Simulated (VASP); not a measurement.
The system is Al3NO3.

```
Al N O
1.0
     2.83078    1.63435    4.69741
    -2.83078    1.63435    4.69741
     0.00000   -3.26871    4.69741
Al N O
6 2 6
Direct
  0.86666 0.86666 0.86666
  0.13334 0.13334 0.13334
  0.50000 0.50000 0.50000
  0.50000 0.00000 0.50000
  0.50000 0.50000 0.00000
  0.00000 0.50000 0.50000
  0.26308 0.26308 0.26308
  0.73692 0.73692 0.73692
  0.25945 0.73412 0.25945
  0.25945 0.25945 0.73412
  0.73412 0.25945 0.25945
  0.74055 0.26588 0.74055
  0.74055 0.74055 0.26588
  0.26588 0.74055 0.74055
```

The cell comes from a database or a generator and needn't be the stable form of this composition.

Base run:

```yaml
Program: VASP 6.6.1
Functional: PBE
Potentials_or_basis: VASP PAW PBE potentials, release 64 (Al, N, O)
Cutoff: 520 eV
k_mesh: 5 × 5 × 5
Occupations: fermi-dirac, width 0.02 eV
Spin: no spin polarisation
```

Its results: band gap on the k mesh 4.09 eV, direct; pressure 0.6 GPa; largest force 0.029 eV/Å.

The run is repeated on the same cell with these changes: functional from PBE to r2SCAN. What comes out?

Band gap on the k mesh 4.83 eV, direct; pressure -6.2 GPa; largest force 0.105 eV/Å.

r2SCAN gives the wider gap, since meta-GGAs in the generalised Kohn-Sham scheme recover part of the derivative discontinuity.

Caveats: the PAW data sets were made with another functional, which shifts forces and pressure a little (some runs).

Timing: of two timed runs behind this (inputs of 14 atoms), the shorter took 4.6 min of wall time and the longer 17 min, on one MPI rank of AMD EPYC 7R43 (Zen 3). Launch command: `mpirun -np 1 vasp_std > vasp.out`. The hosts were shared with other jobs, which can slow a run.
